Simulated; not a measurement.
# Fe₂C (Pnnm)

Theory: DFT r2SCAN, scalar-relativistic, plane waves, PAW.

Cutoff 500 eV; k points 8×8×12 on the computed 6-atom cell (Γ-centred); Gaussian smearing, width 0.10 eV; collinear spin from starting moments 2.13 2.13 2.13 2.13 -0.18 -0.18 μB.

The structure is relaxed at this level of theory with its symmetry kept. Whether it is the stable form of this composition wasn't checked.

```cif
data_structure
_symmetry_space_group_name_H-M 'Pnnm'
_symmetry_Int_Tables_number 58
_cell_length_a 4.2157
_cell_length_b 4.8133
_cell_length_c 2.7980
_cell_angle_alpha 90.000
_cell_angle_beta 90.000
_cell_angle_gamma 90.000
_cell_volume 56.78
loop_
_atom_site_label
_atom_site_type_symbol
_atom_site_symmetry_multiplicity
_atom_site_Wyckoff_symbol
_atom_site_fract_x
_atom_site_fract_y
_atom_site_fract_z
_atom_site_occupancy
Fe1 Fe 4 g 0.24927 0.65807 0.00000 1
C1 C 2 a 0.00000 0.00000 0.00000 1
```

| Property | Result |
| --- | --- |
| Space group | Pnnm (No. 58) |
| Volume per atom | 63.9 bohr³ |
| Formation energy from the elements' standard states (uncorrected) | +0.200 eV/atom |
| Generalised Kohn–Sham band gap | none (metal) |
| Density of states at the Fermi level | 3.13 states/eV per cell |
| Löwdin character within 0.5 eV of the Fermi level | Fe 3d 89 % |
| Bulk modulus | 232 GPa |
| Its pressure derivative | 4.4 |
| Total moment | 7.67 μB per cell |
| Site moments (μB; atoms counted from 1 over the whole cell) | Fe (atom 1) 1.94, Fe (atom 2) 1.94, Fe (atom 3) 1.94, Fe (atom 4) 1.94, C (atom 5) -0.16, C (atom 6) -0.16 |

The state reached may not be the lowest one.

Only this magnetic start was tried.

Cost: 11 of the runs behind this took 5.5 s to 2.5 min of wall time each (median 98 s), on 1 to 2 threads of AMD EPYC 9R45 (Zen 5), where recorded. Of these: r2SCAN fixed-volume relaxation (7 runs), 95 s to 2.5 min each on 2 threads; r2SCAN cell relaxation, 2.4 min on 2 threads. The times give a sense of scale, and aren't a controlled comparison. Some hosts were shared, so the times are rough. The program was a development build.
